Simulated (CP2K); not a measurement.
# In2Au (Fm-3m) in CP2K: notebook

One crystal, In2Au, is run at these levels: PBE; tasks: atomic charges.

Program: CP2K 2026.2. These are calculated values, not measurements. Logs are shortened: lines on timing, memory, paths and dates and some standing lists are left out, and cuts for length are marked.

**1. The structure**

The structure is cubic, space group Fm-3m (No. 225). The conventional cell has a = 6.502 Å, b = 6.502 Å, c = 6.502 Å, α = 90.00°, β = 90.00°, γ = 90.00°. Au (site symmetry m-3m) has 8 In at 2.82 Å as nearest neighbours. In (site symmetry -43m) is surrounded by 4 Au at 2.82 Å.

**2. Atomic charges, PBE**

File in2au_charges.inp:

```
&GLOBAL
  PROJECT in2au_charges
  RUN_TYPE ENERGY_FORCE
  PRINT_LEVEL LOW
&END GLOBAL
&FORCE_EVAL
  METHOD QS
  STRESS_TENSOR ANALYTICAL
  &DFT
    BASIS_SET_FILE_NAME BASIS_MOLOPT_UZH
    POTENTIAL_FILE_NAME POTENTIAL_UZH
    &MGRID
      CUTOFF 600
      REL_CUTOFF 60
      NGRIDS 4
    &END MGRID
    &QS
      METHOD GPW
      EPS_DEFAULT 1.0E-9
    &END QS
    &KPOINTS
      SCHEME MONKHORST-PACK 7 7 7
      GAMMA_CENTERED T
      SYMMETRY T
      SYMMETRY_BACKEND SPGLIB
    &END KPOINTS
    &SCF
      SCF_GUESS ATOMIC
      EPS_SCF 1.0E-6
      MAX_SCF 100
      ADDED_MOS 15
      CHOLESKY OFF
      EPS_EIGVAL 1.0E-7
      &DIAGONALIZATION ON
        ALGORITHM STANDARD
      &END DIAGONALIZATION
      &MIXING ON
        METHOD BROYDEN_MIXING
        ALPHA 0.4
        BETA 1.5
        NBUFFER 8
      &END MIXING
      &SMEAR ON
        METHOD FERMI_DIRAC
        ELECTRONIC_TEMPERATURE [K] 580.226
      &END SMEAR
    &END SCF
    &XC
      &XC_FUNCTIONAL PBE
      &END XC_FUNCTIONAL
    &END XC
    &PRINT
      &KPOINTS ON
      &END KPOINTS
      &MULLIKEN ON
      &END MULLIKEN
      &MO ON
        ENERGIES T
        OCCUPATION_NUMBERS T
        &EACH
          QS_SCF 0
        &END EACH
        ADD_LAST NUMERIC
      &END MO
      &LOWDIN ON
      &END LOWDIN
      &HIRSHFELD ON
        SHAPE_FUNCTION GAUSSIAN
      &END HIRSHFELD
      &VORONOI ON
        VORONOI_RADII COVALENT
      &END VORONOI
      &E_DENSITY_CUBE ON
        STRIDE 2
      &END E_DENSITY_CUBE
      &V_HARTREE_CUBE ON
        STRIDE 2
      &END V_HARTREE_CUBE
      &ELF_CUBE ON
        STRIDE 2
      &END ELF_CUBE
    &END PRINT
  &END DFT
  &SUBSYS
    &CELL
      ABC 4.5976082913 4.5976082913 4.5976082913
      ALPHA_BETA_GAMMA 60.0000000004 60.0000000006 60.0000000004
      PERIODIC XYZ
    &END CELL
    &COORD
      SCALED
      Au  0.0000000000 0.0000000000 0.0000000000
      In  0.7500000000 0.7500000000 0.7500000000
      In  0.2500000000 0.2500000000 0.2500000000
    &END COORD
    &KIND Au
      BASIS_SET TZVP-MOLOPT-PBE-GTH-q11
      POTENTIAL GTH-PBE-q11
    &END KIND
    &KIND In
      BASIS_SET TZVP-MOLOPT-PBE-GTH-q13
      POTENTIAL GTH-PBE-q13
    &END KIND
    &PRINT
      &ATOMIC_COORDINATES ON
      &END ATOMIC_COORDINATES
      &CELL ON
      &END CELL
    &END PRINT
  &END SUBSYS
  &PRINT
    &FORCES ON
    &END FORCES
    &STRESS_TENSOR ON
    &END STRESS_TENSOR
  &END PRINT
&END FORCE_EVAL
```

Potentials or basis: POTENTIAL_UZH Au GTH-PBE-q11, In GTH-PBE-q13; TZVP-MOLOPT-PBE-GTH basis.

Run with:

```sh
> OMP_NUM_THREADS=1 cp2k.psmp -i in2au_charges.inp -o in2au_charges.out
```

in2au_charges.out:

```text

 CP2K| version string:                                       CP2K version 2026.2
 CP2K| Input file name                                         in2au_charges.inp

 GLOBAL| Force Environment number                                              1
 GLOBAL| Basis set file name                                    BASIS_MOLOPT_UZH
 GLOBAL| Potential file name                                       POTENTIAL_UZH
 GLOBAL| MM Potential file name                                     MM_POTENTIAL
 GLOBAL| Coordinate file name                                      __STD_INPUT__
 GLOBAL| Method name                                                        CP2K
 GLOBAL| Project name                                              in2au_charges
 GLOBAL| Run type                                                   ENERGY_FORCE
 GLOBAL| FFT library                                                       FFTW3
[... 6 lines left out ...]
 GLOBAL| Total number of message passing processes                             1
 GLOBAL| Number of threads for this process                                    1
 GLOBAL| CPU model name                          AMD EPYC 9R45 96-Core Processor

 CELL| Volume [angstrom^3]:                                            68.719645
 CELL| Vector a [angstrom]:       4.598     0.000     0.000   |a| =     4.597608
 CELL| Vector b [angstrom]:       2.299     3.982     0.000   |b| =     4.597608
 CELL| Vector c [angstrom]:       2.299     1.327     3.754   |c| =     4.597608
 CELL| Angle (b,c), alpha [degree]:                                    60.000000
 CELL| Angle (a,c), beta  [degree]:                                    60.000000
 CELL| Angle (a,b), gamma [degree]:                                    60.000000
 CELL| Numerically orthorhombic:                                              NO
 CELL| Periodicity                                                           XYZ

 CELL_REF| Volume [angstrom^3]:                                        68.719645
 CELL_REF| Vector a [angstrom     4.598     0.000     0.000   |a| =     4.597608
 CELL_REF| Vector b [angstrom     2.299     3.982     0.000   |b| =     4.597608
 CELL_REF| Vector c [angstrom     2.299     1.327     3.754   |c| =     4.597608
 CELL_REF| Angle (b,c), alpha [degree]:                                60.000000
 CELL_REF| Angle (a,c), beta  [degree]:                                60.000000
 CELL_REF| Angle (a,b), gamma [degree]:                                60.000000
 CELL_REF| Numerically orthorhombic:                                          NO
 CELL_REF| Periodicity                                                       XYZ
[... 9 lines left out ...]
 TOTAL NUMBERS AND MAXIMUM NUMBERS

  Total number of            - Atomic kinds:                                   2
                             - Atoms:                                          3
                             - Shell sets:                                     3
                             - Shells:                                        30
                             - Primitive Cartesian functions:                 18
                             - Cartesian basis functions:                    120
                             - Spherical basis functions:                    102

  Maximum angular momentum of- Orbital basis functions:                        3
                             - Local part of the GTH pseudopotential:          0
                             - Non-local part of the GTH pseudopotential:      4

 MODULE QUICKSTEP: ATOMIC COORDINATES IN ANGSTROM

[... 512 lines left out ...]
 MO| EIGENVALUES AND OCCUPATION NUMBERS FOR K POINT 11
 MO|
 MO|  Index      Eigenvalue [a.u.]        Eigenvalue [eV]             Occupation
 MO|      1              -0.254661              -6.929685               2.000000
 MO|      2              -0.254493              -6.925110               2.000000
 MO|      3              -0.254130              -6.915238               2.000000
 MO|      4              -0.251527              -6.844400               2.000000
 MO|      5              -0.248903              -6.772982               2.000000
 MO|      6              -0.248538              -6.763065               2.000000
[... 146 lines left out ...]
 MO|     33               0.906726              24.673281               0.000000
 MO|     34               1.039572              28.288201               0.000000
 MO| Sum:                                                              34.000000
 MO| E(Fermi):            0.294631 a.u.          8.017317 eV

 [... the levels of further k-points ...]

 The electron density is written in Cube    file format to the file:

 in2au_charges-ELECTRON_DENSITY-1_0.cube

 !-----------------------------------------------------------------------------!
                     Mulliken Population Analysis

 #  Atom  Element  Kind  Atomic population                           Net charge
       1     Au       1         11.073742                             -0.073742
       2     In       2         12.963113                              0.036887
       3     In       2         12.963145                              0.036855
 # Total charge                             37.000000                  0.000000

 !-----------------------------------------------------------------------------!

 !-----------------------------------------------------------------------------!
                           Hirshfeld Charges

  #Atom  Element  Kind  Ref Charge     Population                    Net charge
      1       Au     1      11.000         10.561                         0.439
      2       In     2      13.000         13.220                        -0.220
      3       In     2      13.000         13.220                        -0.220

  Total Charge                                                           -0.000
 !-----------------------------------------------------------------------------!

 VORONOI| Collecting electron density from MPI ranks and sending to library...
 VORONOI| Voronoi integration finished.

 LOWDIN POPULATION ANALYSIS

 #  Atom  Element  Kind  Atomic population                           Net charge
       1     Au       1         11.329925                             -0.329925
       2     In       2         12.835038                              0.164962
       3     In       2         12.835038                              0.164962
 # Total charge                             37.000000                  0.000000

               ----- ELF is computed on the real space grid -----

 ELF is written in Cube    file format to the file:

 in2au_charges-ELF_S1-1_0.cube

 ENERGY| Total FORCE_EVAL ( QS ) energy [hartree]           -145.803506390695901

 FORCES| Atomic forces [hartree/bohr]
 FORCES|   Atom     x               y               z               |f|
 FORCES|      1  3.12865563E-09  1.77674672E-08  1.49393606E-08   2.34234043E-08
 FORCES|      2 -4.12629074E-10  3.92511354E-08  1.92722410E-08   4.37291798E-08
 FORCES|      3 -2.71601661E-09 -5.70184641E-08 -3.42115648E-08   6.65500801E-08
 FORCES| Sum     9.94807909E-15  1.38477129E-13  3.67669883E-14
 FORCES| Total atomic force                                       1.43619953E-13

 STRESS| Analytical stress tensor [bar]
 STRESS|                        x                   y                   z
 STRESS|      x        7.29451408670E+04  -1.70449550258E-01  -5.35415234297E-02
 STRESS|      y       -1.70449550258E-01   7.29453999600E+04  -3.07986818087E-01
 STRESS|      z       -5.35415234297E-02  -3.07986818087E-01   7.29454974229E+04
 STRESS| 1/3 Trace                                             7.29453460833E+04
 STRESS| Determinant                                           3.88143901823E+14

 STRESS| Eigenvectors and eigenvalues of the analytical stress tensor [bar]
 STRESS|                        1                   2                   3
 STRESS| Eigenvalues   7.29449713840E+04   7.29452979844E+04   7.29457688814E+04
 STRESS|      x           0.708084057890     -0.696080359075      0.118697517547
 STRESS|      y           0.575575229447      0.471578551334     -0.668076960513
 STRESS|      z           0.409060047192      0.541373996080      0.734563866631
```

Run time: 2.3 min. Hardware: 1 thread of AMD EPYC 9R45 (Zen 5), shared host; peak memory 0.65 GiB.

What came out:

- Free energy: -3967.5152 eV
- Pressure: 7.3 GPa
- Band gap on the k mesh: none (metal or under the smearing width)
- Mulliken charges: Au -0.07; In +0.04 e
- Hirshfeld charges: Au +0.44; In -0.22 e
- Voronoi charges: Au -0.29; In +0.15, +0.14 e

Caveat: Hirshfeld charges from Gaussian shapes aren't those from atomic densities; Mulliken charges move with the basis; the basis of atomic orbitals isn't converged, which shifts pressures, moduli and gaps. The run has no spin-orbit coupling, so splittings on Au are missing.

**3. Atomic charges, PBE**

in2au_charges.inp, as its differences from that of step 2:

```diff
@@ -96,4 +96,4 @@
     &KIND Au
-      BASIS_SET TZVP-MOLOPT-PBE-GTH-q11
-      POTENTIAL GTH-PBE-q11
+      BASIS_SET TZVP-MOLOPT-PBE-GTH-q19
+      POTENTIAL GTH-PBE-q19
     &END KIND
```

Potentials or basis: POTENTIAL_UZH Au GTH-PBE-q19, In GTH-PBE-q13; TZVP-MOLOPT-PBE-GTH basis.

Run with:

```sh
> OMP_NUM_THREADS=1 cp2k.psmp -i in2au_charges.inp -o in2au_charges.out
```

Wall time 2.4 min (1 thread of AMD EPYC 9R45 (Zen 5), shared host); peak memory 0.65 GiB.

The run converged. Its results:

- Free energy: -6781.3562 eV
- Pressure: 6.1 GPa
- Band gap on the k mesh: none (metal or under the smearing width)
- Mulliken charges: Au -0.46; In +0.23 e
- Hirshfeld charges: Au -0.42; In +0.21 e
- Voronoi charges: Au -0.30; In +0.15 e

Levels at points of the mesh, in eV from the Fermi level:
| k point | band 18 | band 19 | band 20 | band 21 | band 22 | band 23 | band 24 | band 25 | band 26 | band 27 |
| --- | --- | --- | --- | --- | --- | --- | --- | --- | --- | --- |
| (0.00, 0.00, 0.00) | -5.68 | -4.80 | -4.80 | 0.28 | 3.11 | 3.11 | 3.11 | 3.68 | 3.68 | 3.68 |

Caveat: Hirshfeld charges from Gaussian shapes aren't those from atomic densities; Mulliken charges move with the basis; the basis of atomic orbitals isn't converged, which shifts pressures, moduli and gaps. The run has no spin-orbit coupling, so splittings on Au are missing.
